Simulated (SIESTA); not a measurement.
Runs of SIESTA 5.4.2 on ZrSiO4 (Zircon). Symmetry: I4_1/amd, No. 141, tetragonal system. The conventional cell has a = 6.607 Å, b = 6.607 Å, c = 5.982 Å, α = 90.00°, β = 90.00°, γ = 90.00°. Zr (site symmetry -4m2) has 8 O at 2.13 to 2.27 Å as nearest neighbours. Around Si (site symmetry -4m2) lie 4 O at 1.62 Å. O (site symmetry m) is surrounded by 1 Si at 1.62 Å. 

```csv
task,level,potentials or basis,cell,k mesh,broadening (eV),window to (eV),optical mesh offset,polarisation,direction,energy shift,other keys,gap on the mesh (eV),pressure (GPa),largest force (eV/Å)
atomic charges,PBEGcGxLO,"unnamed-code NC with PseudoDojo 0.4 standard (PBE files), DZP (energy shift 0.01 Ry)",as given,6 × 6 × 6,-,-,-,-,-,0.01 Ry,-,4.33,(b),0.92
single point,PBE,"PseudoDojo 0.4 standard (PBE files), DZP (energy shift 0.002 Ry)",as given,6 × 6 × 6,-,-,-,-,-,0.002 Ry,-,4.41,10.0,(a)
optical spectrum,SVWN5,"PseudoDojo 0.4 standard (LDA files), DZP (energy shift 0.002 Ry)","atoms moved at random, drawn with an rms of 0.02 Å",4 × 4 × 4,0.2 eV,40 eV,true,-,-,0.002 Ry,-,4.36,-1.5,1.36
optical spectrum,RPBE,"SPMS 1.0 (PBE files) or PseudoDojo by element, DZP (energy shift 0.01 Ry)",as given,4 × 4 × 4,0.2 eV,30 eV,true,polarized,0.0 0.0 1.0,0.01 Ry,-,4.48,12.3,0.57
optical spectrum,AM05,"PseudoDojo 0.4 standard (PBEsol files), DZDP (energy shift 0.02 Ry)","atoms moved at random, drawn with an rms of 0.02 Å","5 × 5 × 5, shifted",0.3 eV,40 eV,true,polarized,1.0 0.0 0.0,0.02 Ry,kshift = 0.5; k = 5 × 5 × 5,4.38,0.2,1.80
band structure,OLYP,"SG15 1.2 (PBE files) or PseudoDojo by element, DZDP (energy shift 0.002 Ry)",cell strained at random at fixed volume,6 × 6 × 6,-,-,-,-,-,0.002 Ry,mix = charge; max_scf = 60,4.59,9.9,0.84
single point,PBE,"PseudoDojo 0.4 standard (PBE files), DZP (energy shift 0.002 Ry)","atoms moved at random, drawn with an rms of 0.05 Å",6 × 6 × 6,-,-,-,-,-,0.002 Ry,-,4.47,10.0,3.42
```

Alike in all rows: no spin polarisation; smearing fermi-dirac 0.05 eV; grid cutoff 800 Ry.

Task: Fill in the values left out.

Result: (a) 0.54; (b) 4.4.

Caveats: semicore shells carry a single zeta, which can move pressures by several GPa and volumes by a few percent; the basis of atomic orbitals isn't converged, which shifts pressures, moduli and gaps; the potentials were made for another functional, which shifts forces and pressure (some runs); the basis holds too few empty states to meet the f-sum rule, so the spectrum is short of weight at high energy (some runs); spectra need much finer meshes, so this one isn't converged (some runs); independent-particle spectra lack excitons (some runs).

A k mesh can miss the band edges, and the runs leave out spin-orbit coupling on Zr.

Time and hardware: 7 timed runs behind this (inputs of 12 atoms) needed 1.9 to 14 min of wall time each (median 4.6 min), on one thread of Arm Neoverse V1. Among them: PBE single point (2 runs), 4.6 min each; OLYP band structure, 14 min. Launch command of the longest: `siesta < ZrSiO4.fdf > ZrSiO4.out 2>&1`. This isn't a like-for-like benchmark. The hosts were shared, so the times are rough.
